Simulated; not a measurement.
# NaFeO2 (R-3m): notebook, part 3 of 3

**5. Band structure, BLYP, collinear spin, ferromagnetic start**

File input.yaml:

```yaml
crystal:
  lattice:
    - [1.5090029946, 0.8712232851, 5.337054717]
    - [-1.5090029946, 0.8712232851, 5.337054717]
    - [0.0, -1.7424465703, 5.337054717]
  atoms:
    - { symbol: Fe, position: [0.5, 0.5, 0.5], spin: 3.0 }
    - { symbol: Na, position: [0.0, 0.0, 0.0] }
    - { symbol: O, position: [0.23486116, 0.23486116, 0.23486116] }
    - { symbol: O, position: [0.76513884, 0.76513884, 0.76513884] }
hamiltonian:
  xc: blyp
  pseudopotentials: { kind: paw }
magnetization:
  spin_polarized: true
kpoints:
  mp_grid: { grid: [7, 7, 7] }
  band_path:
    path:
      - [[0.0, 0.0, 0.0], [0.5, 0.0, 0.0], [0.5, 0.1844316326, -0.1844316326]]
      - [[0.8155683674, 0.5, 0.1844316326], [0.5, 0.5, 0.5], [0.0, 0.0, 0.0], [0.3422158163, 0.0, -0.3422158163]]
      - [[0.6577841837, 0.3422158163, 0.0], [0.5, 0.5, 0.0], [0.6577841837, 0.6577841837, 0.1844316326], [0.5, 0.5, 0.5]]
      - [[0.5, 0.0, 0.0], [0.8155683674, 0.3422158163, 0.3422158163]]
    npoints: 14
scf:
  occupations: { method: fermi_dirac, width: 0.05 }
  n_extra_bands: 10
output:
  forces: true
  stress: true
  eigenvalues: true
  fatbands: false
```

Potentials or basis: built-in PAW.

Command:

```sh
$ dft run input.yaml --threads 2 --pin off --max-ram 5632MiB --backend cpu --events-out ev --progress --plain --runs-dir out
```

The log of the run:

```text
Warning: RAYON_NUM_THREADS=2 ignored (pool sized by the plan → 2); use --threads N
basis.fft_grid_basis auto: the FFT boxes are laid along the combinations [[1, 0, -1], [0, 1, -1], [0, 0, 1]] of the cell's own vectors, 3.018, 3.018 and 5.614 Å long. The dense box has 24×24×40 points. Along the cell's own vectors, as sized, it would have 40×40×40, 2.78 times as many. Of the 12 symmetry operations that the crystal satisfies within crystal.symmetry.tolerance (time reversal apart; of a slab, those that keep its plane) the dense box along the cell's own vectors carries 12, and the one as laid loses 8 of those. basis.fft_grid_basis: typed keeps the cell's own vectors: state it where this run's energies or levels are differenced outside the engine with another run's, or held beside a run that keeps those vectors.
[... 121 lines left out ...]
  P = ⅓ Tr σ = -9.3838 GPa (-93.838 kbar)
--- Band table (eV; the first three rows and the last of 88) ---
  k-point 0 ↑: bands = ["-77.8254", "-44.2152", "-43.8006", "-43.8006", "-41.3565", "-13.4910", "-13.3693", "-13.3693", "-9.1716", "-7.9090", "3.6260", "5.2828", "5.2828", "7.4342", "7.7112", "7.7112", "8.5293", "8.5293", "8.5310", "11.2547", "11.2547", "13.2117", "17.2563", "19.1009", "26.1003", "26.1003", "27.1870", "27.2603", "27.2820"]
  k-point 1 ↑: bands = ["-77.8246", "-44.2139", "-43.8099", "-43.8028", "-41.3523", "-13.4728", "-13.4192", "-13.3784", "-8.9887", "-7.9107", "3.9107", "5.0304", "5.3726", "6.6164", "7.2563", "7.5197", "8.4695", "8.8592", "8.8824", "10.8960", "11.1951", "14.1046", "17.9988", "19.3366", "24.2864", "24.6962", "26.5223", "27.0713", "27.2296"]
  k-point 2 ↑: bands = ["-77.8227", "-44.2107", "-43.8310", "-43.8079", "-41.3428", "-13.5277", "-13.4303", "-13.3989", "-8.5585", "-7.9109", "4.4167", "4.7991", "5.1779", "5.5328", "6.7698", "7.1873", "8.3050", "9.0744", "9.0910", "10.6104", "11.1716", "15.9096", "18.8593", "20.1337", "21.9081", "23.0105", "25.8970", "26.9568", "27.0799"]
  k-point 43 ↓: bands = ["-76.6963", "-42.9584", "-42.7961", "-42.7886", "-41.3523", "-13.4841", "-13.4183", "-13.3785", "-8.8176", "-8.0950", "4.7619", "4.9856", "5.6200", "6.7307", "6.9011", "7.2555", "9.2232", "9.4280", "10.3972", "11.3636", "11.7429", "15.7524", "16.4312", "20.0173", "23.5469", "24.9425", "26.4562", "26.6473", "27.9940"]
```

Wall time 26 s (2 threads of Arm Neoverse V2, shared host); peak memory 0.55 GiB.

Results:

| Property | Result |
| --- | --- |
| Free energy | -7117.1905 eV |
| Pressure | -9.4 GPa |
| Largest force | 1.284 eV/Å |
| Band gap along the path | none (metal or under the smearing width) |
| Net moment | 1.00 μB per cell |
| Absolute moment | 1.08 μB per cell |
| Site moments | Fe +0.93; Na +0.00; O -0.00 μB |

Forces on the atoms (eV/Å):
```
Fe   0.000  0.000  0.000
Na   0.000  0.000  0.000
O    0.000  0.000 -1.284
O    0.000  0.000  1.284
```

Stress tensor (GPa, compression positive):
```
-9.67  0.00  0.00
 0.00 -9.67  0.00
 0.00  0.00 -8.81
```

Levels at the corners of the path, in eV from the Fermi level:
Spin up:
| point | band 16 | band 17 | band 18 | band 19 | band 20 | band 21 | band 22 | band 23 |
| --- | --- | --- | --- | --- | --- | --- | --- | --- |
| Γ | -2.33 | -1.51 | -1.51 | -1.51 | 1.21 | 1.21 | 3.17 | 7.21 |
| L | -3.38 | -2.03 | -1.06 | -0.95 | 0.83 | 1.22 | 8.29 | 8.71 |
| B1 | -3.80 | -2.02 | -0.84 | -0.80 | 0.85 | 0.90 | 8.57 | 9.15 |
| B | -3.80 | -2.02 | -0.84 | -0.80 | 0.85 | 0.90 | 8.57 | 9.15 |
| Z | -2.40 | -1.51 | -1.51 | -1.37 | 1.26 | 1.26 | 5.17 | 5.50 |
| Γ | -2.33 | -1.51 | -1.51 | -1.51 | 1.21 | 1.21 | 3.17 | 7.21 |
| X | -3.85 | -2.02 | -0.82 | -0.81 | 0.85 | 0.90 | 8.67 | 9.08 |
| Q | -3.85 | -2.02 | -0.82 | -0.81 | 0.85 | 0.90 | 8.67 | 9.08 |
| F | -3.34 | -2.09 | -1.06 | -1.00 | 0.97 | 1.24 | 6.94 | 8.86 |
| P1 | -3.38 | -2.07 | -1.06 | -0.99 | 0.91 | 1.23 | 7.17 | 8.93 |
| Z | -2.40 | -1.51 | -1.51 | -1.37 | 1.26 | 1.26 | 5.17 | 5.50 |
| L | -3.38 | -2.03 | -1.06 | -0.95 | 0.83 | 1.22 | 8.29 | 8.71 |
| P | -3.38 | -2.07 | -1.06 | -0.99 | 0.91 | 1.23 | 7.17 | 8.93 |
Spin down:
| point | band 15 | band 16 | band 17 | band 18 | band 19 | band 20 | band 21 | band 22 |
| --- | --- | --- | --- | --- | --- | --- | --- | --- |
| Γ | -2.36 | -2.36 | -0.94 | -0.94 | 0.23 | 1.75 | 1.75 | 3.25 |
| L | -3.59 | -3.40 | -0.81 | -0.13 | 0.25 | 1.45 | 1.59 | 8.37 |
| B1 | -3.89 | -3.72 | -0.14 | -0.09 | -0.02 | 1.33 | 1.35 | 8.60 |
| B | -3.89 | -3.72 | -0.14 | -0.09 | -0.02 | 1.33 | 1.35 | 8.60 |
| Z | -2.43 | -2.43 | -0.94 | -0.94 | 0.27 | 1.79 | 1.79 | 5.21 |
| Γ | -2.36 | -2.36 | -0.94 | -0.94 | 0.23 | 1.75 | 1.75 | 3.25 |
| X | -3.90 | -3.77 | -0.13 | -0.06 | -0.05 | 1.33 | 1.35 | 8.70 |
| Q | -3.90 | -3.77 | -0.13 | -0.06 | -0.05 | 1.33 | 1.35 | 8.70 |
| F | -3.41 | -3.31 | -0.92 | -0.13 | 0.25 | 1.55 | 1.60 | 6.98 |
| P1 | -3.41 | -3.35 | -0.89 | -0.13 | 0.25 | 1.49 | 1.60 | 7.22 |
| Z | -2.43 | -2.43 | -0.94 | -0.94 | 0.27 | 1.79 | 1.79 | 5.21 |
| L | -3.59 | -3.40 | -0.81 | -0.13 | 0.25 | 1.45 | 1.59 | 8.37 |
| P | -3.41 | -3.35 | -0.89 | -0.13 | 0.25 | 1.49 | 1.60 | 7.22 |

Caveat: the pressure holds a Pulay correction of +0.7 GPa for the finite cutoff; a cell with one magnetic atom can't hold antiferromagnetic order, which such compounds often take; semilocal functionals often make such compounds metallic where correlation or magnetic order opens a gap, which also shifts bond lengths; the PAW data sets come from PBE, with cores solved anew for the run's functional, which leaves a small shift of forces and pressure; forces of over 1 eV/Å show positions far from the minimum, so gaps and moduli don't describe the material at rest.

**6. Band structure, r2SCAN, collinear spin, ferromagnetic start**

input.yaml, as its differences from that of step 5:

```diff
@@ -11,3 +11,3 @@
 hamiltonian:
-  xc: blyp
+  xc: r2scan
   pseudopotentials: { kind: paw }
```

Potentials or basis: built-in PAW.

Command:

```sh
$ dft run input.yaml --threads 2 --pin off --max-ram 5632MiB --backend cpu --events-out ev --progress --plain --runs-dir out
```

Run time: 17 s. Hardware: 2 threads of Arm Neoverse V2, shared host; peak memory 0.52 GiB.

Results (log left out):

| Quantity | Value |
| --- | --- |
| Free energy | -7113.4262 eV |
| Pressure | 0.3 GPa |
| Band gap on the k mesh | 0.91 eV, indirect (least direct gap 1.08 eV) |
| Band gap along the path | 0.87 eV, indirect (least direct gap 1.03 eV) |
| Net moment | 5.00 μB per cell |
| Absolute moment | 5.02 μB per cell |
| Site moments | Fe +3.96; Na +0.01; O +0.36 μB |

Levels at the corners of the path, in eV from the valence-band top:
Spin up:
```csv
point,band 18,band 19,band 20,band 21,band 22,band 23,band 24,band 25
Γ,-1.88,-1.88,-0.06,-0.06,3.90,7.77,10.09,16.66
L,-3.17,-3.05,-0.77,-0.18,9.27,9.36,10.47,11.38
B1,-3.01,-2.87,-0.77,-0.71,9.70,10.21,11.28,12.37
B,-3.01,-2.87,-0.77,-0.71,9.70,10.21,11.28,12.37
Z,-1.95,-1.95,0.00,0.00,5.90,6.30,9.84,15.45
Γ,-1.88,-1.88,-0.06,-0.06,3.90,7.77,10.09,16.66
X,-2.95,-2.95,-0.77,-0.72,9.79,10.17,11.40,12.26
Q,-2.95,-2.95,-0.77,-0.72,9.79,10.17,11.40,12.26
F,-3.06,-2.89,-0.54,-0.16,7.76,9.87,10.27,12.09
P1,-3.03,-2.88,-0.63,-0.17,8.02,9.82,10.33,12.04
Z,-1.95,-1.95,0.00,0.00,5.90,6.30,9.84,15.45
L,-3.17,-3.05,-0.77,-0.18,9.27,9.36,10.47,11.38
P,-3.03,-2.88,-0.63,-0.17,8.02,9.82,10.33,12.04
```
Spin down:
```tsv
point	band 12	band 13	band 14	band 15	band 16	band 17	band 18	band 19	band 20	band 21
Γ	-3.48	-3.48	-1.26	-1.04	-1.04	1.16	1.16	1.80	3.54	3.54
L	-4.39	-3.20	-3.18	-2.46	-2.29	1.00	1.85	2.01	3.23	3.52
B1	-4.56	-4.18	-3.07	-2.77	-2.60	1.41	1.95	1.96	3.16	3.21
B	-4.56	-4.18	-3.07	-2.77	-2.60	1.41	1.95	1.96	3.16	3.21
Z	-3.45	-3.45	-2.54	-1.11	-1.11	1.16	1.16	1.84	3.59	3.59
Γ	-3.48	-3.48	-1.26	-1.04	-1.04	1.16	1.16	1.80	3.54	3.54
X	-4.39	-4.32	-3.03	-2.77	-2.66	1.42	1.96	1.96	3.16	3.20
Q	-4.39	-4.32	-3.03	-2.77	-2.66	1.42	1.96	1.96	3.16	3.20
F	-4.48	-3.20	-2.89	-2.30	-2.15	0.87	1.85	2.00	3.37	3.54
P1	-4.47	-3.20	-2.96	-2.29	-2.19	0.90	1.85	2.00	3.29	3.53
Z	-3.45	-3.45	-2.54	-1.11	-1.11	1.16	1.16	1.84	3.59	3.59
L	-4.39	-3.20	-3.18	-2.46	-2.29	1.00	1.85	2.01	3.23	3.52
P	-4.47	-3.20	-2.96	-2.29	-2.19	0.90	1.85	2.00	3.29	3.53
```

Caveat: the magnetic or orbital state may not be the lowest; a cell with one magnetic atom can't hold antiferromagnetic order, which such compounds often take; the PAW data sets come from PBE, with cores solved anew for the run's functional, which leaves a small shift of forces and pressure. r2SCAN opens gaps a little over a GGA but as a rule still falls short of measured ones.

**7. Summary**

```csv
level,cutoff (eV),gap on the mesh (eV),pressure (GPa),moment (μB),largest force (eV/Å)
PBEsol,420,none,-1.0,4.73,0.12
RPBE,420,none,10.3,4.91,0.29
revPBE,420,none,9.1,4.89,0.25
BLYP,420,-,-9.4,1.00,1.28
r2SCAN,500,0.91,0.3,5.00,-
```

Alike in all rows: task band structure; potentials or basis built-in PAW; spin collinear, ferromagnetic start; cell as given; k mesh 7 × 7 × 7; smearing fermi-dirac 0.05 eV.

On the cell as given the gap runs from zero (PBEsol) to 0.87 eV (r2SCAN). The pressure there spans -9.4 GPa (BLYP) to 10.3 GPa (RPBE); a positive pressure means that this level wants a larger cell, a negative one a smaller.

Caveats: a cell with one magnetic atom can't hold antiferromagnetic order, which such compounds often take; the PAW data sets come from PBE, with cores solved anew for the run's functional, which leaves a small shift of forces and pressure; semilocal functionals often make such compounds metallic where correlation or magnetic order opens a gap, which also shifts bond lengths (some runs); forces of over 1 eV/Å show positions far from the minimum, so gaps and moduli don't describe the material at rest (some runs); the magnetic or orbital state may not be the lowest (some runs).

Total energies depend on the potentials used, so only differences within one code and one set of settings carry meaning.
